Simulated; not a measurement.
ZnCdSe2 under changes of volume

One of the cells (25.676 Å³/atom); the others are scaled copies at fixed shape and fractional positions:

```xyz
4
Lattice="4.1505 0.0000 0.0000 0.0000 4.1505 0.0000 0.0000 0.0000 5.9620" Properties=species:S:1:pos:R:3 pbc="T T T"
Cd    0.0000    0.0000    0.0000
Se    2.0752    0.0000    1.6331
Se    0.0000    2.0752    4.3289
Zn    2.0752    2.0752    2.9810
```

The cell comes from a database or a generator and needn't be the stable form of this composition.

* Program: an electronic-structure code
* Functional: PBE
* Potentials or basis: built-in PAW
* Cutoff: 420 eV (not typed: the program's choice for these potentials)
* k mesh: 7 × 7 × 5
* Occupations: fermi-dirac, width 0.05 eV
* Spin: no spin polarisation

| volume (Å³/atom) | energy over the lowest point (meV/atom) | pressure (GPa) | gap on the mesh (eV) | largest force (eV/Å) |
| --- | --- | --- | --- | --- |
| 24.135 | ? | ? | ? | ? |
| 24.649 | 22.81 | 4.3 | 0.90 | 0.011 |
| 25.162 | 11.31 | 2.9 | 0.84 | 0.023 |
| 25.676 | 3.95 | 1.7 | 0.78 | 0.034 |
| 26.189 | 0.31 | 0.6 | 0.73 | 0.044 |
| 26.703 | 0.00 | -0.4 | 0.67 | 0.053 |
| 27.216 | 2.68 | -1.3 | 0.62 | 0.061 |

Problem. What does the run at 24.135 Å³/atom give?

Solution. Energy over the lowest point 38.94 meV/atom; pressure 5.8 GPa; gap on the mesh 0.96 eV; largest force 0.003 eV/Å.

Worked out: A Birch-Murnaghan fit of order 3 (a polynomial in V^(-2/3)) to the other rows has its minimum at 26.49 Å³/atom with B0 = V·E''(V) = 50 GPa and B' = 4.6 at fixed shape and positions, which overstates the stiffness. It gives 38.97 meV/atom at 24.135 Å³/atom, against the run's 38.94, and -dE/dV = 5.8 GPa, against 5.8. A straight line through the other rows of the gap, of slope -2.83 eV per unit of ln V (its deformation potential), extrapolates to 0.96 eV, against the run's 0.96.

Energies are extrapolated to zero smearing.

Caveats: odd divisions of the mesh miss points on the zone boundary, where band edges often lie, so the gap on the mesh can be too wide.

Spin-orbit coupling on Cd, Se is left out.

Time and hardware: 7 timed runs behind this (PBE single point; inputs of 4 atoms) took 4.7 to 6.7 s of wall time each (median 5.4 s), on 2 threads of Intel Xeon at 2.7 GHz. Launch command: `dft run input.yaml --threads 2 --pin off --max-ram 5120MiB --backend cpu --events-out ev --progress --plain --runs-dir out`. The hosts were shared with other jobs. The program was a development build.
